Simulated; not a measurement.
Relax this structure to zero stress and force, keeping its symmetry:

```
CELL_PARAMETERS angstrom
5.20658 0.00000 0.00000
0.00000 5.20658 0.00000
0.00000 0.00000 5.20658
ATOMIC_POSITIONS crystal
Sr 0.00000 0.50000 0.50000
Sr 0.50000 0.50000 0.00000
Sr 0.50000 0.00000 0.50000
Sb 0.00000 0.00000 0.00000
N 0.50000 0.50000 0.50000
```

The calculation used an electronic-structure code, DFT PBEsol, scalar-relativistic, plane waves, PAW.

Cutoff 420 eV; k points 8×8×8 on the computed 5-atom cell (Γ-centred); Gaussian smearing, width 0.01 eV; no spin polarisation.

Task: What does it relax to?

Result: The volume goes down by 1.19 Å³/atom to 27.04 Å³/atom, and the energy falls by 7.8 meV/atom. Final structure:
```cif
data_structure
_symmetry_space_group_name_H-M 'P 1'
_symmetry_Int_Tables_number 1
_cell_length_a 5.1325
_cell_length_b 5.1325
_cell_length_c 5.1325
_cell_angle_alpha 90.000
_cell_angle_beta 90.000
_cell_angle_gamma 90.000
_cell_volume 135.20
loop_
_atom_site_label
_atom_site_type_symbol
_atom_site_fract_x
_atom_site_fract_y
_atom_site_fract_z
_atom_site_occupancy
Sr1 Sr 0.00000 0.50000 0.50000 1
Sr2 Sr 0.50000 0.50000 0.00000 1
Sr3 Sr 0.50000 0.00000 0.50000 1
Sb1 Sb 0.00000 0.00000 0.00000 1
N1 N 0.50000 0.50000 0.50000 1
```

Cost: 1 run of about 0.62 core-minutes, on Arm Neoverse V2 (shared hosts).